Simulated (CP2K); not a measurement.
Input of a CP2K 2026.2 run:

File gasb_scf.inp:

```
&GLOBAL
  PROJECT gasb_scf
  RUN_TYPE ENERGY_FORCE
  PRINT_LEVEL LOW
&END GLOBAL
&FORCE_EVAL
  METHOD QS
  STRESS_TENSOR ANALYTICAL
  &DFT
    BASIS_SET_FILE_NAME BASIS_MOLOPT_UZH
    POTENTIAL_FILE_NAME POTENTIAL_UZH
    &MGRID
      CUTOFF 450
      REL_CUTOFF 60
      NGRIDS 4
    &END MGRID
    &QS
      METHOD GPW
      EPS_DEFAULT 1.0E-10
    &END QS
    &KPOINTS
      SCHEME MONKHORST-PACK 10 10 10
      GAMMA_CENTERED T
      SYMMETRY T
      SYMMETRY_BACKEND SPGLIB
    &END KPOINTS
    &SCF
      SCF_GUESS ATOMIC
      EPS_SCF 1.0E-6
      MAX_SCF 100
      ADDED_MOS 10
      CHOLESKY OFF
      EPS_EIGVAL 1.0E-7
      &DIAGONALIZATION ON
        ALGORITHM STANDARD
      &END DIAGONALIZATION
      &MIXING ON
        METHOD BROYDEN_MIXING
        ALPHA 0.4
        BETA 1.5
        NBUFFER 8
      &END MIXING
      &SMEAR ON
        METHOD FERMI_DIRAC
        ELECTRONIC_TEMPERATURE [K] 580.226
      &END SMEAR
    &END SCF
    &XC
      &XC_FUNCTIONAL
        &GGA_X_PBE
        &END GGA_X_PBE
        &GGA_C_PBE
        &END GGA_C_PBE
      &END XC_FUNCTIONAL
    &END XC
    &PRINT
      &KPOINTS ON
      &END KPOINTS
      &MULLIKEN ON
      &END MULLIKEN
      &MO ON
        ENERGIES T
        OCCUPATION_NUMBERS T
        &EACH
          QS_SCF 0
        &END EACH
        ADD_LAST NUMERIC
      &END MO
      &LOWDIN ON
      &END LOWDIN
      &HIRSHFELD ON
        SHAPE_FUNCTION DENSITY
      &END HIRSHFELD
    &END PRINT
  &END DFT
  &SUBSYS
    &CELL
      A 4.2063221874 0.0000000000 0.0000000000
      B -3.0032052377 2.9451493417 0.0000000000
      C -0.6015584749 -1.4725746708 3.8939437059
      PERIODIC XYZ
    &END CELL
    &COORD
      Sb  -0.0047936243 -0.0166975242 0.0174253981
      Ga  2.1296911600 0.0044810447 1.9071952180
    &END COORD
    &KIND Sb
      BASIS_SET TZVP-MOLOPT-PBE-GTH-q5
      POTENTIAL GTH-PBE-q5
    &END KIND
    &KIND Ga
      BASIS_SET TZVP-MOLOPT-PBE-GTH-q13
      POTENTIAL GTH-PBE-q13
    &END KIND
    &PRINT
      &ATOMIC_COORDINATES ON
      &END ATOMIC_COORDINATES
      &CELL ON
      &END CELL
      &SYMMETRY ON
      &END SYMMETRY
    &END PRINT
  &END SUBSYS
  &PRINT
    &FORCES ON
    &END FORCES
    &STRESS_TENSOR ON
    &END STRESS_TENSOR
  &END PRINT
&END FORCE_EVAL
```

Potentials or basis: POTENTIAL_UZH Sb GTH-PBE-q5, Ga GTH-PBE-q13; TZVP-MOLOPT-PBE-GTH basis.

The run is started by

```sh
$ OMP_NUM_THREADS=1 cp2k.psmp -i gasb_scf.inp -o gasb_scf.out
```

What does it give for the Hirshfeld charges?

Sb -0.04; Ga +0.04 e.

What does it give for the band gap on the k mesh?

None (metal or under the smearing width).

Estimate the pressure.

1.5 GPa.

What does it give for the Mulliken charges?

Sb +0.02; Ga -0.02 e.

Stress tensor (GPa, compression positive):
```
 2.44 -0.30 -0.49
-0.30  0.63 -0.15
-0.49 -0.15  1.57
```

Caveat: the magnetic or orbital state may not be the lowest; the basis of atomic orbitals isn't converged, which shifts pressures, moduli and gaps. Spin-orbit coupling is left out, which matters for the levels of Sb.

Time and hardware: the PBE single point behind this (2 atoms in its input) took 79 s of wall time on one thread of Arm Neoverse V2. The host was shared with other jobs.
